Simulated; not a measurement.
The system is CuF2.

```xyz
3
Lattice="-1.8664 1.8664 5.9669 1.8664 -1.8664 5.9669 1.8664 1.8664 -5.9669" Properties=species:S:1:pos:R:3 pbc="T T T"
Cu    0.0000    0.0000    0.0000
F     1.8664    0.0000    0.0000
F     0.0000    1.8664    0.0000
```

The cell comes from a database or a generator and needn't be the stable form of this composition.

Base run:

* Program: an electronic-structure code
* Functional: PBEsol
* Potentials or basis: built-in PAW
* Cutoff: 420 eV
* Density cutoff: 1680 eV
* k mesh: 10 × 10 × 10
* Occupations: fermi-dirac, width 0.05 eV
* Spin: no spin polarisation

Its results: band gap on the k mesh none (metal or under the smearing width); pressure -1.2 GPa.

The run is repeated on the same cell with these changes: hubbard terms from none to Cu d U = 4 eV; hubbard projectors from none to ortho-atomic (the default). What comes out?

Band gap on the k mesh none (metal or under the smearing width); pressure -0.8 GPa.

Caveats: an odd number of electrons without spin polarisation forces a metal; a magnetic or distorted state may lie lower; the run has no spin polarisation; the PAW data sets come from PBE, with cores solved anew for the run's functional, which leaves a small shift of forces and pressure; semilocal functionals often make such compounds metallic where correlation or magnetic order opens a gap, which also shifts bond lengths (some runs); U without spin polarisation on a metal has little footing (some runs).

Not every run made on this cell is shown here.

Wall-clock times with 3 atoms in the input: PBEsol band structure, 21 s; PBEsol+U band structure, 30 s. They ran on 2 threads of Intel Xeon at 2.5 GHz (Skylake/Cascade Lake). Launch command: `dft run input.yaml --threads 2 --pin off --max-ram 5632MiB --backend cpu --events-out ev --progress --plain --runs-dir out`. Each time covers all that its run computed. The hosts were shared, so the times are rough. The program was a development build.
